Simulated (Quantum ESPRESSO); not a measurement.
**CdTe: dielectric tensor and Born charges under several settings**

```
Te Cd
1.0
     4.63327    0.00000    0.00000
    -2.31663    4.01253    0.00000
     0.00000    0.00000    7.60243
Te Cd
2 2
Direct
  0.66667 0.33333 0.87464
  0.33333 0.66667 0.37464
  0.66667 0.33333 0.50036
  0.33333 0.66667 0.00036
```

Measurements of this composition are mostly on another form, of space group No. 216.

All runs used Quantum ESPRESSO 7.5; potentials GBRV 1.5 PBEsol; given cell; no spin polarisation; cutoff 612 eV; occupations smeared at first, fixed for the response.

```csv
level,k mesh (s: shifted),pressure (GPa),ε∞ (diagonal),Born charge of atom 1 (e),sum of the Born charges (e)
PBEsol,6 × 6 × 4s,-1.0,"10.27, 10.27, 8.12",-2.28,-0.16
PBEsol,8 × 8 × 4s,?,?,?,?
```

Problem. What stands in the row left open?

Solution. Pressure -1.1 GPa; ε∞ 9.23, 9.23, 8.26; Born charge of atom 1 -2.20 e; sum of the Born charges -0.03 e.

For the row left open. Caveat: the mesh is thin for the dielectric tensor, Born charges and intensities, which usually come out too large.

Time and hardware: of two timed runs behind this (inputs of 4 atoms), the shorter needed 20 min of wall time and the longer 27 min, on one thread of Intel Xeon at 2.5 GHz (Skylake/Cascade Lake). The hosts were shared with other jobs.
